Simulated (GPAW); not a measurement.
The system is SiC (Moissanite).

```
Si C
1.0
     3.07600    0.00000    0.00000
    -1.53800    2.66389    0.00000
     0.00000    0.00000    5.04800
Si C
2 2
Direct
  0.66667 0.33333 0.50000
  0.33333 0.66667 0.00000
  0.66667 0.33333 0.88500
  0.33333 0.66667 0.38500
```

- Program: GPAW 26.7.0
- Task: relaxation of cell and atoms
- Functional: PBEsol
- Dispersion: D3(BJ)
- Potentials or basis: PAW data sets generated in the run's folder for this functional
- Cutoff: 800 eV
- Basis: pw
- k mesh: 7 × 7 × 4
- Occupations: fermi-dirac, width 0.05 eV
- Spin: no spin polarisation

At the start: pressure -2.3 GPa; volume 10.34 Å³/atom.

Q: How do energy, volume and symmetry change on relaxing?

A: Over 7 steps the energy falls by 9.9 meV/atom and the volume is 10.22 Å³/atom (-1.2 %); space group P6_3mc (No. 186, to 0.05 Å).

Step by step:
| step | energy change (eV) | largest force (eV/Å) | pressure (GPa) | volume (Å³) |
| --- | --- | --- | --- | --- |
| 1 | 0.0000 | 0.7580 | -2.33 | 41.36 |
| 2 | -0.0272 | 0.4157 | -2.18 | 41.30 |
| 3 | -0.0384 | 0.0696 | -1.51 | 41.16 |
| 4 | -0.0390 | 0.0144 | -1.33 | 41.12 |
| 5 | -0.0395 | 0.0303 | -0.71 | 41.01 |
| 6 | -0.0397 | 0.0258 | -0.13 | 40.91 |
| 7 | -0.0397 | 0.0072 | 0.03 | 40.88 |

Final structure:
```
Si C
1.0
     3.06456    0.00000    0.00000
    -1.53228    2.65398    0.00000
     0.00000    0.00000    5.02623
Si C
2 2
Direct
  0.66667 0.33333 0.50454
  0.33333 0.66667 0.00454
  0.66667 0.33333 0.88046
  0.33333 0.66667 0.38046
```

Caveat: the real-space grid changes only in steps as the cell moves.

Cost: the PBEsol+D3(BJ) cell relaxation behind this (4 atoms in its input) took 2.4 min of wall time on one thread of Intel Xeon Platinum 8488C (Sapphire Rapids). The host was shared with other jobs.
